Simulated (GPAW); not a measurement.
# Al (Fm-3m) in GPAW: notebook

Aim: see how the results for Al move with the level of theory and the settings. Levels: PBE, vdW-DF, BLYP+D3(BJ). Tasks: band structure, equation of state.

All numbers are computed with GPAW 26.7.0; they aren't measurements. Logs are shortened: lines on timing, memory, paths and dates and some standing lists are left out, and cuts for length are marked. The log counts tension as positive stress, the text compression.

**The experiment to reproduce.**

From “The interpretation of polycrystalline coherent inelastic neutron scattering from aluminium”, 2013, pmc:3831299, for a bulk crystal of Al: bulk modulus 76.9 GPa.

The results are compared with them further down.

**1. The crystal as given**

Symmetry: Fm-3m, No. 225, cubic system. The conventional cell has a = 4.050 Å, b = 4.050 Å, c = 4.050 Å, α = 90.00°, β = 90.00°, γ = 90.00°. Al (site symmetry m-3m) has 12 Al at 2.86 Å as nearest neighbours.

**2. Band structure, PBE**

run.py

```python
from ase.dft.bandgap import bandgap
from ase.io import write
from ase.spacegroup import crystal
from ase.units import GPa
from gpaw import GPAW, PW, setup_paths

setup_paths.insert(0, '.')

# Al 4a
atoms = crystal(['Al'],
                basis=[[0.0, 0.0, 0.0]],
                spacegroup=225, setting=1,  # Fm-3m
                cellpar=[4.04961, 4.04961, 4.04961, 90.0, 90.0, 90.0],
                primitive_cell=True)

calc = GPAW(mode=PW(600),
            xc='PBE',
            kpts={'size': (11, 11, 11), 'gamma': True},
            occupations={'name': 'fermi-dirac', 'width': 0.05},
            nbands=7,
            convergence={'density': 1e-05, 'energy': 1e-05},
            maxiter=150,
            txt='gpaw.txt')
atoms.calc = calc
energy = atoms.get_potential_energy()
forces = atoms.get_forces()
stress = atoms.get_stress()
calc.write('gs.gpw')
write('result.traj', atoms)
print(f'Energy: {energy:.6f} eV')
print('Forces (eV/A):')
print(forces.round(4))
print('Stress (GPa):', (stress / GPa).round(3))
print('Fermi level:', round(calc.get_fermi_level(), 4), 'eV')
print(f'Gap: {bandgap(calc)[0]:.4f} eV, direct: {bandgap(calc, direct=True)[0]:.4f} eV')

path = atoms.cell.bandpath('GXWKGLUWLK,UX', npoints=100, eps=1e-4)
bs_calc = calc.fixed_density(kpts=path, symmetry='off', nbands=13,
                             convergence={'bands': 'CBM+6.0', 'eigenstates': 1e-6}, txt='bands.txt')
bs = bs_calc.band_structure()
bs.write('bs.json')
print(f'Gap on the path: {bandgap(bs_calc)[0]:.4f} eV')
```

Potentials or basis: PAW data sets generated in the run's folder for this functional, pw.

Launch:

```bash
$ gpaw-setup -f PBE Al
$ OMP_NUM_THREADS=1 python run.py
```

gpaw.txt:

```text
__  _  _
 | _ |_)|_||  |
 |__||  | ||/\| - 26.7.0

Input parameters:
  mode=PW(ecut=600.0),
  convergence={'density': 1e-05, 'energy': 1e-05},
  kpts=MonkhorstPack(size=(11, 11, 11), gamma=True),
  maxiter=150,
  nbands=7,
  occupations=Occupations(name='fermi-dirac', width=0.05),
  xc=XC(name='PBE')

Diagonalizing LCAO Hamiltonian
Converting LCAO to pw mode

       Al

Atoms  # Å, Bohr magnetons
|   | symbol |        x |        y |        z |    initial magnetic moments |
|---|--------|----------|----------|----------|-----------------------------|
| 0 |     Al | 0.000000 | 0.000000 | 0.000000 | ( 0.0000,  0.0000,  0.0000) |

Unit cell  # Å
| periodic |        x |        y |        z |  lengths |    angles |
|----------|----------|----------|----------|----------|-----------|
|      yes | 0.000000 | 2.024805 | 2.024805 | 2.863507 | 60.000000 |
|      yes | 2.024805 | 0.000000 | 2.024805 | 2.863507 | 60.000000 |
|      yes | 2.024805 | 2.024805 | 0.000000 | 2.863507 | 60.000000 |

Number of symmetries: 48
Symmetry operations  # r_c * U_cc + t_c -> r_c
|    | kind |            matrix            |
|----|------|------------------------------|
|  0 |  σ   |  1, 0, 0,  1, 0,-1,  1,-1, 0 |
|  1 |  C2  |  1, 0, 0,  1,-1, 0,  1, 0,-1 |
|  2 |  E   |  1, 0, 0,  0, 1, 0,  0, 0, 1 |
|  3 |  σ   |  1, 0, 0,  0, 0, 1,  0, 1, 0 |
|  4 |  C4  |  1, 0,-1,  1, 0, 0,  1,-1, 0 |
|  5 |  S6  |  1, 0,-1,  1,-1, 0,  1, 0, 0 |
|  6 |  σ   |  1, 0,-1,  0, 1,-1,  0, 0,-1 |
|  7 |  C3  |  1, 0,-1,  0, 0,-1,  0, 1,-1 |
|  8 |  S6  |  1,-1, 0,  1, 0, 0,  1, 0,-1 |
|  9 |  C4  |  1,-1, 0,  1, 0,-1,  1, 0, 0 |
| 10 |  C3  |  1,-1, 0,  0,-1, 1,  0,-1, 0 |
| 11 |  σ   |  1,-1, 0,  0,-1, 0,  0,-1, 1 |
| 12 |  σ   |  0, 1, 0,  1, 0, 0,  0, 0, 1 |
| 13 |  C4  |  0, 1, 0,  0, 1,-1, -1, 1, 0 |
| 14 |  C3  |  0, 1, 0,  0, 0, 1,  1, 0, 0 |
| 15 |  S6  |  0, 1, 0, -1, 1, 0,  0, 1,-1 |
| 16 |  C2  |  0, 1,-1,  1, 0,-1,  0, 0,-1 |
| 17 |  σ   |  0, 1,-1,  0, 1, 0, -1, 1, 0 |
| 18 |  S4  |  0, 1,-1,  0, 0,-1,  1, 0,-1 |
| 19 |  C4  |  0, 1,-1, -1, 1, 0,  0, 1, 0 |
| 20 |  C3  |  0, 0, 1,  1, 0, 0,  0, 1, 0 |
| 21 |  σ   |  0, 0, 1,  0, 1, 0,  1, 0, 0 |
| 22 |  S6  |  0, 0, 1,  0,-1, 1, -1, 0, 1 |
| 23 |  C4  |  0, 0, 1, -1, 0, 1,  0,-1, 1 |
| 24 |  S4  |  0, 0,-1,  1, 0,-1,  0, 1,-1 |
| 25 |  C3  |  0, 0,-1,  0, 1,-1,  1, 0,-1 |
| 26 |  C2  |  0, 0,-1,  0,-1, 0, -1, 0, 0 |
| 27 |  S6  |  0, 0,-1, -1, 0, 0,  0,-1, 0 |
| 28 |  S4  |  0,-1, 1,  1,-1, 0,  0,-1, 0 |
| 29 |  C4  |  0,-1, 1,  0, 0, 1, -1, 0, 1 |
| 30 |  C2  |  0,-1, 1,  0,-1, 0,  1,-1, 0 |
| 31 |  σ   |  0,-1, 1, -1, 0, 1,  0, 0, 1 |
| 32 |  C3  |  0,-1, 0,  1,-1, 0,  0,-1, 1 |
| 33 |  S6  |  0,-1, 0,  0, 0,-1, -1, 0, 0 |
| 34 |  S4  |  0,-1, 0,  0,-1, 1,  1,-1, 0 |
| 35 |  C2  |  0,-1, 0, -1, 0, 0,  0, 0,-1 |
| 36 |  C2  | -1, 1, 0,  0, 1, 0,  0, 1,-1 |
| 37 |  S6  | -1, 1, 0,  0, 1,-1,  0, 1, 0 |
| 38 |  S4  | -1, 1, 0, -1, 0, 1, -1, 0, 0 |
| 39 |  C3  | -1, 1, 0, -1, 0, 0, -1, 0, 1 |
| 40 |  S6  | -1, 0, 1,  0, 0, 1,  0,-1, 1 |
| 41 |  C2  | -1, 0, 1,  0,-1, 1,  0, 0, 1 |
| 42 |  C3  | -1, 0, 1, -1, 1, 0, -1, 0, 0 |
| 43 |  S4  | -1, 0, 1, -1, 0, 0, -1, 1, 0 |
| 44 |  C2  | -1, 0, 0,  0, 0,-1,  0,-1, 0 |
| 45 |  i   | -1, 0, 0,  0,-1, 0,  0, 0,-1 |
| 46 |  σ   | -1, 0, 0, -1, 1, 0, -1, 0, 1 |
| 47 |  C2  | -1, 0, 0, -1, 0, 1, -1, 1, 0 |

BZ-sampling:
  Number of BZ points: 1331
  Number of IBZ points: 56

  Monkhorst-Pack size: [11, 11, 11]
  Monkhorst-Pack shift: [0, 0, 0]

K-points  # in reciprocal-cell coordinates
|     |                                coordinates |     weight |
|-----|--------------------------------------------|------------|
|   0 | (  0.00000000,   0.00000000,   0.00000000) | 0.00075131 |
|   1 | (  0.09090909,   0.09090909,   0.00000000) | 0.00450789 |
|   2 | (  0.09090909,   0.09090909,   0.09090909) | 0.00601052 |
|   3 | (  0.18181818,   0.09090909,   0.09090909) | 0.00901578 |
|   4 | (  0.18181818,   0.18181818,   0.00000000) | 0.00450789 |
|   5 | (  0.18181818,   0.18181818,   0.09090909) | 0.01803156 |
|   6 | (  0.18181818,   0.18181818,   0.18181818) | 0.00601052 |
|   7 | (  0.27272727,   0.18181818,   0.09090909) | 0.01803156 |
|   8 | (  0.27272727,   0.18181818,   0.18181818) | 0.01803156 |
|   9 | (  0.27272727,   0.27272727,   0.00000000) | 0.00450789 |
| ... |                                            |            |
|  55 | (  0.45454545,   0.45454545,   0.45454545) | 0.00601052 |

Plane wave coefficients: 564
Cutoff: 600.0 eV

Spin-components: 1 (collinear spins)
Bands:           7
Projectors:      5
Spin-degeneracy: 2
Datatype:        complex128

Parallelization:
  kpt:    1
  domain: 1
  band:   1

Density:
  Valence electrons: 3.0
  Components: 1
  Grid points: [18 18 18]
  Charge: 0.0  # |e|

Potential:
  Grid points: [18 18 18]

species:
  Al:
    name:    Aluminium
    Z:       13.0
    valence: 3
    core:    10
    charge:  0.0  # [|e|]
    compensation charges:
      type: gauss
      rc: 0.34  # [Å]
      lmax: 2
    cutoffs:
      filter: 1.91  # [Å]
      core: 2.36  # [Å]
    projectors
    | kind |    occ | energy [eV] | rcut [Å] |
    |------|--------|-------------|----------|
    |   3s |  2.000 |      -7.753 |    1.085 |
    |   3p |  1.000 |      -2.712 |    1.085 |
    |    s |        |      19.459 |    1.085 |
    |    p |        |      24.499 |    1.085 |
    |    d |        |       0.000 |    1.085 |

    Using partial waves for Al as LCAO basis

Reference energy: -6603.423480  # eV

eigensolver:
  PPCG
  Converge bands: occupied
  niter=2

density mixing:
  MSR1-Mixer
  Pratt-step length: 0.05
  Maximum mixing coefficient: 0.75
  Old densities: 10
  SVD Regularization: 0.005
  Good broyden scale: 1.0
  Trust region scale: 1.0
  Backstep threshold: 4.0
  History deletion threshold: 6.0
  Fourier metric: weight=20.0, sigma=0.015

occupation numbers:
  Fermi-Dirac:
    width: 0.0500  # eV

poisson solver:
  ecut: 4800.0  # eV

xc functional:
  name: PBE with 2 nearest neighbor stencil

convergence criteria:
[... 6 lines left out ...]
|iter     | |      energy | eigst |  dens |
|---------|-|-------------|-------|-------|
|iter:   1| |   -3.745209 | -0.24 |       |
|iter:   2| |   -3.745398 | -3.50 | -0.97 |
|iter:   3| |   -3.745074 | -3.41 | -1.00 |
|iter:   4| |   -3.745344 | -4.04 | -1.55 |
|iter:   5| |   -3.745351 | -6.04 | -2.93 |
|iter:   6| |   -3.745352c| -6.56 | -3.35 |
|iter:   7| |   -3.745352c| -8.58c| -4.63 |
|iter:   8| |   -3.745352c| -9.15c| -5.11c|

Converged in 8 steps
Energy contributions relative to reference atoms: (reference = -6603.423480)

Energy contributions:
  Kinetic:           3.525550
  Coulomb:          -1.672734
  Zero:             -0.006300
  External:          0.000000
  Xc:               -5.589865
  Entropy:          -0.004007
  Spinorbit:         0.000000
  ----------------------------
  Free energy:      -3.747355
  Extrapolated:     -3.745352

dipole moment: (-6.948272, -6.948272, -6.948272)  # |e|*Ang

Fermi level: 7.112
Eigenvalues  # (at kpt = [0.000, 0.000, 0.000])
| band index |      eig [eV] | occ [0-2] |
|------------|---------------|-----------|
|          0 |        -3.995 |     2.000 |
|          1 |        19.693 |     0.000 |
|          2 |        19.693 |     0.000 |
|          3 |        19.693 |     0.000 |
|          4 |        21.141 |     0.000 |
|          5 |        21.141 |     0.000 |
|          6 |        21.141 |     0.000 |

No gap
No difference between direct/indirect transitions

Forces  # eV/Ang
|        x |       y |       z |
|----------|---------|---------|
| -0.00000 | 0.00000 | 0.00000 |  # Al   0

Stress tensor  # eV/Ang^3
|         x |         y |         z |
|-----------|-----------|-----------|
|  0.001890 | -0.000000 | -0.000000 |
| -0.000000 |  0.001890 |  0.000000 |
| -0.000000 |  0.000000 |  0.001890 |

# Writing to gs.gpw (mode='')
```

Wall time 11 s (1 thread of Arm Neoverse V2, shared host); peak memory 0.15 GiB.

What came out:

| Property | Result |
| --- | --- |
| Free energy | -3.7474 eV |
| Pressure | -0.3 GPa |
| Band gap along the path | none (metal or under the smearing width) |

Levels at the corners of the path, in eV from the Fermi level:
```tsv
point	band 1	band 2	band 3	band 4	band 5
Γ	-11.11	12.58	12.58	12.58	14.03
X	-2.92	-1.61	5.24	5.56	5.56
W	-0.85	-0.85	0.17	1.07	15.80
K	-1.89	-1.36	-0.42	6.53	8.17
Γ	-11.11	12.58	12.58	12.58	14.03
L	-4.58	-4.38	11.35	11.35	11.42
U	-1.89	-1.36	-0.42	6.53	8.17
W	-0.85	-0.85	0.17	1.07	15.80
L	-4.58	-4.38	11.35	11.35	11.42
K	-1.89	-1.36	-0.42	6.53	8.17
U	-1.89	-1.36	-0.42	6.53	8.17
X	-2.92	-1.61	5.24	5.56	5.56
```

**3. Equation of state, vdW-DF**

run.py

```python
from ase.eos import EquationOfState
from ase.io import Trajectory, read
from ase.units import GPa
from gpaw import GPAW, PW

atoms = read('POSCAR')

traj = Trajectory('eos.traj', 'w')
volumes, energies = [], []
for x in [0.94, 0.96, 0.98, 1.0, 1.02, 1.04, 1.06]:
    a = atoms.copy()
    a.set_cell(atoms.cell * x**(1 / 3), scale_atoms=True)
    calc = GPAW(mode=PW(600),
                xc={'name': 'vdW-DF', 'backend': 'libvdwxc'},
                kpts={'size': (11, 11, 11), 'gamma': True},
                occupations={'name': 'fermi-dirac', 'width': 0.05},
                nbands=7,
                convergence={'density': 1e-05, 'energy': 1e-05},
                maxiter=150,
                txt=f'eos-{x:.2f}.txt')
    a.calc = calc
    energies.append(a.get_potential_energy(force_consistent=True))
    volumes.append(a.get_volume())
    calc.write(f'eos-{x:.2f}.gpw')
    traj.write(a)
    print(f'{x:.2f} {volumes[-1]:10.4f} A^3 {energies[-1]:14.6f} eV', flush=True)

v0, e0, B = EquationOfState(volumes, energies, eos='birchmurnaghan').fit()
print(f'V0 = {v0:.4f} A^3, E0 = {e0:.6f} eV, B0 = {B / GPa:.2f} GPa')
```

POSCAR

```
Al
1.0
    0.0000000000      2.0248050000      2.0248050000
    2.0248050000      0.0000000000      2.0248050000
    2.0248050000      2.0248050000      0.0000000000
Al
1
Direct
    0.0000000000      0.0000000000      0.0000000000
```

Potentials or basis: GPAW PAW data sets (gpaw-data 1.2.1), pw.

Launch:

```bash
$ OMP_NUM_THREADS=1 python run.py
```

It took 30 s on 1 thread of Arm Neoverse V2, shared host; peak memory 0.19 GiB.

It converged, with:

```
Equilibrium volume                      : 17.33 Å³/atom
Bulk modulus                            : 66 GPa
Pressure derivative of the bulk modulus : 4.7
```

Energy against volume, from the lowest point:
```csv
volume (Å³/atom),energy (meV/atom)
15.607,43.00
15.939,26.95
16.271,15.01
16.603,6.79
16.935,1.91
17.267,0.00
17.599,0.75
```

Caveat: the PAW data sets were made with another functional, which shifts forces and pressure a little.

**4. Equation of state, BLYP+D3(BJ)**

run.py

```python
from ase.calculators.mixing import SumCalculator
from ase.eos import EquationOfState
from ase.io import Trajectory, read
from ase.units import GPa
from dftd3.ase import DFTD3
from gpaw import GPAW, PW, setup_paths

setup_paths.insert(0, '.')

atoms = read('POSCAR')

traj = Trajectory('eos.traj', 'w')
volumes, energies = [], []
for x in [0.94, 0.96, 0.98, 1.0, 1.02, 1.04, 1.06]:
    a = atoms.copy()
    a.set_cell(atoms.cell * x**(1 / 3), scale_atoms=True)
    calc = GPAW(mode=PW(600),
                xc='BLYP',
                kpts={'size': (11, 11, 11), 'gamma': True},
                occupations={'name': 'fermi-dirac', 'width': 0.05},
                nbands=7,
                convergence={'density': 1e-05, 'energy': 1e-05},
                eigensolver='davidson',
                maxiter=150,
                txt=f'eos-{x:.2f}.txt')
    a.calc = SumCalculator([calc, DFTD3(method='blyp', damping='d3bj')])
    energies.append(a.get_potential_energy())
    volumes.append(a.get_volume())
    p = -a.get_stress()[:3].mean() / GPa
    calc.write(f'eos-{x:.2f}.gpw')
    traj.write(a)
    print(f'{x:.2f} {volumes[-1]:10.4f} A^3 {energies[-1]:14.6f} eV {p:9.3f} GPa', flush=True)

v0, e0, B = EquationOfState(volumes, energies, eos='birchmurnaghan').fit()
print(f'V0 = {v0:.4f} A^3, E0 = {e0:.6f} eV, B0 = {B / GPa:.2f} GPa')
```

POSCAR is that of step 3.

Potentials or basis: PAW data sets generated in the run's folder for this functional, pw.

Launch:

```bash
$ gpaw-setup -f BLYP Al
$ OMP_NUM_THREADS=1 python run.py
```

It took 29 s on 1 thread of Arm Neoverse V2, shared host; peak memory 0.16 GiB.

The run converged. Its results:

```
Equilibrium volume : 15.51 Å³/atom (rough: see the caveat)
Bulk modulus       : 83 GPa (rough)
```

Energy against volume, from the lowest point:
```tsv
volume (Å³/atom)	energy (meV/atom)
15.607	0.00
15.939	2.70
16.271	8.48
16.603	16.99
16.935	27.87
17.267	40.83
17.599	55.58
```

Caveat: the minimum lies near or beyond the end of the volumes run.

**5. Equation of state, PBE**

run.py

```python
from ase import Atoms
from ase.eos import EquationOfState
from ase.io import Trajectory
from ase.units import GPa
from gpaw import GPAW

atoms = Atoms(['Al'],
              cell=[[0.0, 2.024805, 2.024805],
                    [2.024805, 0.0, 2.024805],
                    [2.024805, 2.024805, 0.0]],
              scaled_positions=[[0.0, 0.0, 0.0]],
              pbc=True)

traj = Trajectory('eos.traj', 'w')
volumes, energies = [], []
for x in [0.94, 0.96, 0.98, 1.0, 1.02, 1.04, 1.06]:
    a = atoms.copy()
    a.set_cell(atoms.cell * x**(1 / 3), scale_atoms=True)
    calc = GPAW(mode='lcao',
                h=0.18,
                basis='dz(dzp)',
                xc='PBE',
                kpts={'size': (11, 11, 11), 'gamma': True},
                occupations={'name': 'fermi-dirac', 'width': 0.05},
                convergence={'density': 1e-05, 'energy': 1e-05},
                maxiter=150,
                txt=f'eos-{x:.2f}.txt')
    a.calc = calc
    energies.append(a.get_potential_energy(force_consistent=True))
    volumes.append(a.get_volume())
    calc.write(f'eos-{x:.2f}.gpw')
    traj.write(a)
    print(f'{x:.2f} {volumes[-1]:10.4f} A^3 {energies[-1]:14.6f} eV', flush=True)

v0, e0, B = EquationOfState(volumes, energies, eos='birchmurnaghan').fit()
print(f'V0 = {v0:.4f} A^3, E0 = {e0:.6f} eV, B0 = {B / GPa:.2f} GPa')
```

Potentials or basis: GPAW PAW data sets (gpaw-data 1.2.1), lcao:dz(dzp).

Launch:

```bash
$ OMP_NUM_THREADS=1 python run.py
```

Wall time 1.8 min (1 thread of Arm Neoverse V2, shared host); peak memory 0.16 GiB.

These settings aren't checked as converged: the numbers below hold their error.

Results:

```yaml
Equilibrium_volume: 17.21 Å³/atom
Bulk_modulus: 92 GPa
Pressure_derivative_of_the_bulk_modulus: "4.0 (rough: it moves with the points fitted)"
```

Caveat: the real-space grid adds noise to forces; the basis of atomic orbitals isn't converged, which shifts pressures, moduli and gaps.

**6. Against experiment**

Step 3. Against the measured bulk modulus of Al, 76.9 GPa (quoted in “The interpretation of polycrystalline coherent inelastic neutron scattering from aluminium”, 2013, pmc:3831299), the calculated 66 GPa is off by -14.4 %. The fit is for a static lattice scaled at fixed shape and fixed fractional positions. The cell as given is a measured one (16.60 Å³/atom); vdW-DF puts the equilibrium volume +4.4 % from it, thermal expansion not counted.
